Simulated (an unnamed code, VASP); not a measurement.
## One calculation of HCl, two programs

INCAR

```
SYSTEM = HCl
PREC     = Accurate       ! precision mode
ENCUT    = 520            ! plane-wave cutoff, eV
EDIFF    = 1E-7           ! SCF threshold, eV
ISMEAR   = -1             ! smearing method
SIGMA    = 0.05           ! smearing width, eV
LREAL    = .FALSE.        ! projectors in reciprocal space
LASPH    = .TRUE.         ! aspherical terms in the spheres
NELM     = 100            ! most SCF steps
ALGO     = Normal         ! electronic algorithm
ISIF     = 2              ! what is computed and relaxed
LWAVE    = .FALSE.        ! write WAVECAR
LCHARG   = .FALSE.        ! write CHGCAR
GGA      = PE             ! functional
NBANDS   = 11             ! bands
```

KPOINTS

```
Automatic mesh
0
G
  9 9 9
  0 0 0
```

Contents of POSCAR:

```
HCl
1.0
    0.0000000000      2.6203928408      2.7967183404
    2.4636590634      0.0000000000      2.7967183404
    2.4636590634      2.6203928408      0.0000000000
Cl H
1 1
Direct
    0.5000000000      0.5000000000      0.5000000000
    0.0000000000      0.0000000000      0.0000000000
```

input.yaml

```yaml
crystal:
  lattice:
    - [0.0, 2.6203928408, 2.7967183404]
    - [2.4636590634, 0.0, 2.7967183404]
    - [2.4636590634, 2.6203928408, 0.0]
  atoms:
    - { symbol: Cl, position: [0.5, 0.5, 0.5] }
    - { symbol: H, position: [0.0, 0.0, 0.0] }
hamiltonian:
  xc: pbe
  pseudopotentials: { kind: paw }
kpoints:
  mp_grid: { grid: [9, 9, 9] }
scf:
  occupations: { method: fermi_dirac, width: 0.05 }
output:
  forces: true
  stress: true
  eigenvalues: true
  write_density: true
  write_potential: true
  elf: true
  volumetric_format: npy
```

Change from the starting cell: volume scaled by 0.94.

Alike in both runs: task single point; functional PBE; k mesh 9 × 9 × 9; occupations fermi-dirac, width 0.05 eV; no spin polarisation.

|  | VASP | unnamed code |
| --- | --- | --- |
| version | VASP 6.6.1 | unnamed code |
| potentials or method | VASP PAW PBE potentials, release 64 (Cl, H) | unnamed-code PAW |
| plane-wave cutoff (eV) | 520 | 420 |
| valence electrons in the cell | 8 | 8 |

VASP gave:

| Property | Result |
| --- | --- |
| gap on the k mesh at the Fermi level (eV) | none |
| pressure (GPa) | -9.4 |
| largest component of the traceless stress (GPa) | 5.71 |

Task: Estimate the unnamed code's values.

Result: gap on the k mesh at the Fermi level (eV): none; pressure (GPa): -9.3; largest component of the traceless stress (GPa): 5.69.

A gap of «none» marks a metal or a gap that the smearing closes.

Run times:

- unnamed code: 2 s of wall time on 2 threads of an Arm Neoverse V1, started by `dft run input.yaml --threads 2 --pin off --max-ram 5120MiB --backend cpu --events-out ev --progress --plain --runs-dir out`.

Each run was timed once on a host shared with other jobs, which can slow it. A run may also have computed things that aren't shown. The unnamed code was a development build. These times show the scale of the cost.
